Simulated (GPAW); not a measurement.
# TePb (Fm-3m) in GPAW: settings compared, part 2 of 2

GPAW 26.7.0.

## (5) Relaxation of cell and atoms, LDA, target pressure 1 GPa, at which the enthalpy is minimised

run.py reads:

```python
from ase import Atoms
from ase.filters import FrechetCellFilter
from ase.io import write
from ase.optimize import BFGS
from ase.units import GPa
from gpaw import GPAW, PW

atoms = Atoms(['Pb', 'Te'],
              cell=[[0.0, 3.231, 3.231],
                    [3.231, 0.0, 3.231],
                    [3.231, 3.231, 0.0]],
              scaled_positions=[[0.0, 0.0, 0.0],
                                [0.5, 0.5, 0.5]],
              pbc=True)

calc = GPAW(mode=PW(600),
            xc='LDA',
            kpts={'size': (7, 7, 7), 'gamma': True},
            occupations={'name': 'methfessel-paxton', 'order': 0, 'width': 0.01},
            nbands=19,
            convergence={'density': 1e-05, 'forces': 0.0001},
            maxiter=150,
            txt='gpaw.txt')
atoms.calc = calc
opt = BFGS(FrechetCellFilter(atoms, scalar_pressure=1 * GPa), trajectory='relax.traj', logfile='-')
done = opt.run(fmax=0.02, steps=60)
calc.write('gs.gpw')
write('result.traj', atoms)
print('Converged:', done)
print('Cell:', atoms.cell.cellpar().round(4))
print('Volume:', round(atoms.get_volume(), 4))
print(atoms.get_scaled_positions().round(5))
```

Potentials or basis: the program's PAW data sets (release 1.2.1) made for this functional, pw.

Command:

```console
$ OMP_NUM_THREADS=1 python run.py
```

gpaw.txt:

```text
__  _  _
 | _ |_)|_||  |
 |__||  | ||/\| - 26.7.0

Input parameters:
  mode=PW(ecut=600.0),
  convergence={'density': 1e-05, 'forces': 0.0001},
  kpts=MonkhorstPack(size=(7, 7, 7), gamma=True),
  maxiter=150,
  nbands=19,
  occupations=Occupations(name='methfessel-paxton', order=0, width=0.01),
  xc=XC(name='LDA')

Diagonalizing LCAO Hamiltonian
Converting LCAO to pw mode

                 Te

       Pb

Atoms  # Å, Bohr magnetons
|   | symbol |        x |        y |        z |    initial magnetic moments |
|---|--------|----------|----------|----------|-----------------------------|
| 0 |     Pb | 0.000000 | 0.000000 | 0.000000 | ( 0.0000,  0.0000,  0.0000) |
| 1 |     Te | 3.231000 | 3.231000 | 3.231000 | ( 0.0000,  0.0000,  0.0000) |

Unit cell  # Å
| periodic |        x |        y |        z |  lengths |    angles |
|----------|----------|----------|----------|----------|-----------|
|      yes | 0.000000 | 3.231000 | 3.231000 | 4.569324 | 60.000000 |
|      yes | 3.231000 | 0.000000 | 3.231000 | 4.569324 | 60.000000 |
|      yes | 3.231000 | 3.231000 | 0.000000 | 4.569324 | 60.000000 |

Number of symmetries: 48
Symmetry operations  # r_c * U_cc + t_c -> r_c
|    | kind |            matrix            |
|----|------|------------------------------|
|  0 |  σ   |  1, 0, 0,  1, 0,-1,  1,-1, 0 |
|  1 |  C2  |  1, 0, 0,  1,-1, 0,  1, 0,-1 |
|  2 |  E   |  1, 0, 0,  0, 1, 0,  0, 0, 1 |
|  3 |  σ   |  1, 0, 0,  0, 0, 1,  0, 1, 0 |
|  4 |  C4  |  1, 0,-1,  1, 0, 0,  1,-1, 0 |
|  5 |  S6  |  1, 0,-1,  1,-1, 0,  1, 0, 0 |
|  6 |  σ   |  1, 0,-1,  0, 1,-1,  0, 0,-1 |
|  7 |  C3  |  1, 0,-1,  0, 0,-1,  0, 1,-1 |
|  8 |  S6  |  1,-1, 0,  1, 0, 0,  1, 0,-1 |
[... 229 lines left out ...]
Gap: 0.920 eV
Transition (v -> c):
  (s=0, k=19, n=9, [0.43, 0.43, 0.43]) -> (s=0, k=19, n=10, [0.43, 0.43, 0.43])
No difference between direct/indirect transitions

Stress tensor  # eV/Ang^3
|        x |         y |         z |
|----------|-----------|-----------|
| 0.012586 |  0.000000 |  0.000000 |
| 0.000000 |  0.012586 | -0.000000 |
| 0.000000 | -0.000000 |  0.012586 |

Forces  # eV/Ang
|        x |        y |        z |
[... 294 lines left out ...]

Unit cell  # Å
| periodic |        x |        y |         z |  lengths |    angles |
|----------|----------|----------|-----------|----------|-----------|
|      yes | 0.000000 | 3.157024 |  3.157024 | 4.464707 | 60.000000 |
|      yes | 3.157024 | 0.000000 |  3.157024 | 4.464707 | 60.000000 |
|      yes | 3.157024 | 3.157024 | -0.000000 | 4.464707 | 60.000000 |

Number of symmetries: 48
Symmetry operations  # r_c * U_cc + t_c -> r_c
|    | kind |            matrix            |
|----|------|------------------------------|
|  0 |  σ   |  1, 0, 0,  1, 0,-1,  1,-1, 0 |
|  1 |  C2  |  1, 0, 0,  1,-1, 0,  1, 0,-1 |
|  2 |  E   |  1, 0, 0,  0, 1, 0,  0, 0, 1 |
|  3 |  σ   |  1, 0, 0,  0, 0, 1,  0, 1, 0 |
|  4 |  C4  |  1, 0,-1,  1, 0, 0,  1,-1, 0 |
|  5 |  S6  |  1, 0,-1,  1,-1, 0,  1, 0, 0 |
|  6 |  σ   |  1, 0,-1,  0, 1,-1,  0, 0,-1 |
|  7 |  C3  |  1, 0,-1,  0, 0,-1,  0, 1,-1 |
|  8 |  S6  |  1,-1, 0,  1, 0, 0,  1, 0,-1 |
[... 229 lines left out ...]
Gap: 0.824 eV
Transition (v -> c):
  (s=0, k=19, n=9, [0.43, 0.43, 0.43]) -> (s=0, k=19, n=10, [0.43, 0.43, 0.43])
No difference between direct/indirect transitions

Stress tensor  # eV/Ang^3
|         x |         y |         z |
|-----------|-----------|-----------|
| -0.007693 | -0.000000 | -0.000000 |
| -0.000000 | -0.007693 | -0.000000 |
| -0.000000 | -0.000000 | -0.007693 |

Forces  # eV/Ang
|        x |        y |        z |
|----------|----------|----------|
| -0.00000 |  0.00000 | -0.00000 |  # Pb   0
|  0.00000 | -0.00000 | -0.00000 |  # Te   1
[... 5 lines left out ...]
       Pb

Atoms  # Å, Bohr magnetons
|   | symbol |         x |        y |         z |    initial magnetic moments |
|---|--------|-----------|----------|-----------|-----------------------------|
| 0 |     Pb | -0.000000 | 0.000000 | -0.000000 | ( 0.0000,  0.0000,  0.0000) |
| 1 |     Te |  3.161854 | 3.161854 |  3.161854 | ( 0.0000,  0.0000,  0.0000) |

Unit cell  # Å
| periodic |        x |         y |         z |  lengths |    angles |
|----------|----------|-----------|-----------|----------|-----------|
|      yes | 0.000000 |  3.161854 |  3.161854 | 4.471536 | 60.000000 |
|      yes | 3.161854 | -0.000000 |  3.161854 | 4.471536 | 60.000000 |
|      yes | 3.161854 |  3.161854 | -0.000000 | 4.471536 | 60.000000 |

Number of symmetries: 48
Symmetry operations  # r_c * U_cc + t_c -> r_c
|    | kind |            matrix            |
|----|------|------------------------------|
|  0 |  σ   |  1, 0, 0,  1, 0,-1,  1,-1, 0 |
|  1 |  C2  |  1, 0, 0,  1,-1, 0,  1, 0,-1 |
|  2 |  E   |  1, 0, 0,  0, 1, 0,  0, 0, 1 |
|  3 |  σ   |  1, 0, 0,  0, 0, 1,  0, 1, 0 |
|  4 |  C4  |  1, 0,-1,  1, 0, 0,  1,-1, 0 |
|  5 |  S6  |  1, 0,-1,  1,-1, 0,  1, 0, 0 |
|  6 |  σ   |  1, 0,-1,  0, 1,-1,  0, 0,-1 |
|  7 |  C3  |  1, 0,-1,  0, 0,-1,  0, 1,-1 |
|  8 |  S6  |  1,-1, 0,  1, 0, 0,  1, 0,-1 |
[... 228 lines left out ...]
Gap: 0.831 eV
Transition (v -> c):
  (s=0, k=19, n=9, [0.43, 0.43, 0.43]) -> (s=0, k=19, n=10, [0.43, 0.43, 0.43])
No difference between direct/indirect transitions

Stress tensor  # eV/Ang^3
|         x |         y |         z |
|-----------|-----------|-----------|
| -0.006151 |  0.000000 | -0.000000 |
|  0.000000 | -0.006151 | -0.000000 |
| -0.000000 | -0.000000 | -0.006151 |

Forces  # eV/Ang
|       x |        y |        z |
|---------|----------|----------|
| 0.00000 | -0.00000 |  0.00000 |  # Pb   0
| 0.00000 | -0.00000 | -0.00000 |  # Te   1

# Writing to gs.gpw (mode='')
```

What came out:

| Item | Value |
| --- | --- |
| Free energy | -9.1097 eV |
| Relaxed volume | 31.61 Å³/atom |
| Relaxed cell | a = 4.472 Å, b = 4.472 Å, c = 4.472 Å, α = 60.00°, β = 60.00°, γ = 60.00° |
| Space group after relaxing (to 0.05 Å) | Fm-3m (No. 225) |
| Energy change on relaxing (the enthalpy is what falls) | -7.9 meV/atom |
| Ionic steps | 4 |
| Pressure after relaxing | 1.0 GPa |

The path:
| step | energy change (eV) | largest force (eV/Å) | pressure (GPa) | volume (Å³) |
| --- | --- | --- | --- | --- |
| 1 | 0.0000 | 0.0000 | -2.02 | 67.46 |
| 2 | -0.0099 | 0.0000 | -1.46 | 66.55 |
| 3 | -0.0138 | 0.0000 | 1.23 | 62.93 |
| 4 | -0.0158 | 0.0000 | 0.99 | 63.22 |

Final structure:
```cif
data_structure
_symmetry_space_group_name_H-M 'P 1'
_symmetry_Int_Tables_number 1
_cell_length_a 4.4715
_cell_length_b 4.4715
_cell_length_c 4.4715
_cell_angle_alpha 60.000
_cell_angle_beta 60.000
_cell_angle_gamma 60.000
_cell_volume 63.22
loop_
_atom_site_label
_atom_site_type_symbol
_atom_site_fract_x
_atom_site_fract_y
_atom_site_fract_z
_atom_site_occupancy
Pb1 Pb 0.00000 0.00000 0.00000 1
Te1 Te 0.50000 0.50000 0.50000 1
```

Caveat: this odd mesh misses L, where the gap lies, so gap, dielectric constants and Born charges aren't listed; the real-space grid changes only in steps as the cell moves.

## (6) Summary

| task | level | potentials or basis | cell | smearing | optimizer | fmax | max steps | target pressure | convergence | pressure (GPa) |
| --- | --- | --- | --- | --- | --- | --- | --- | --- | --- | --- |
| single point | PBE | GPAW PAW data sets (gpaw-data 1.2.1), pw | as given | gaussian 0.029 eV | - | - | - | - | - | 1.8 |
| single point | PBE | GPAW PAW data sets (gpaw-data 1.2.1), pw | as given | gaussian 0.03 eV | - | - | - | - | - | 1.8 |
| single point | RPBE | the program's PAW data sets (release 1.2.1) made for this functional, pw | as given | gaussian 0.1 eV | - | - | - | - | - | 3.4 |
| relaxation of cell and atoms | LDA | the program's PAW data sets (release 1.2.1) made for this functional, pw | relaxed to 1 GPa | gaussian 0.01 eV | BFGS | 0.02 eV/Å | 60 | 1 GPa | density=1e-05 forces=0.0001 | 1.0 |

Alike in all rows: no spin polarisation; k mesh 7 × 7 × 7; cutoff (eV) 600.

Caveats: the real-space grid changes only in steps as the cell moves (some runs).

Absolute energies hang on the potentials; compare differences alone.
